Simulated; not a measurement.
## Two states of CuF$_{2}$

```yaml
crystal:
  lattice:
    - [4.58546, 0.00000, 0.00000]
    - [0.00000, 4.53551, 0.00000]
    - [-0.38524, 0.00000, 3.29427]
  atoms:
    - { symbol: Cu, position: [0.00000, 0.00000, 0.00000] }
    - { symbol: Cu, position: [0.50000, 0.50000, 0.50000] }
    - { symbol: F, position: [0.30000, 0.30000, 0.04400] }
    - { symbol: F, position: [0.20000, 0.80000, 0.45600] }
    - { symbol: F, position: [0.70000, 0.70000, 0.95600] }
    - { symbol: F, position: [0.80000, 0.20000, 0.54400] }
```

Single point with PBE, with U = 2.07 eV and J = 0.45 eV on Cu d (atomic projectors). Cutoff 420 eV, PAW datasets, 4×4×6 Γ-centred k mesh, fermi-dirac filling (width 0.1 eV).

State A: Cu1 up, Cu2 down (collinear spin). State B: Cu1 up, Cu2 up (collinear spin).

Q: Compare the two self-consistent states.

A: State A is lower by 11.2 meV an atom at zero smearing; in free energy at this smearing B lies +10.7 meV an atom from A.

```tsv
state	free energy (meV/atom)	largest moment in a small sphere (μB)	net moment (μB/cell)	gap on mesh (eV)	pressure (GPa)	largest force (eV/Å)
A	0.0	0.67	0.00	0.77	6.1	0.24
B	10.7	0.73	2.00	0.38	6.6	0.28
```

Origin: a database entry at a rescaled volume.

Time and hardware: of two timed runs behind this (inputs of 6 atoms), the shorter needed 55 s of wall time and the longer 72 s, on one thread (processor not recorded). The program was a development build.
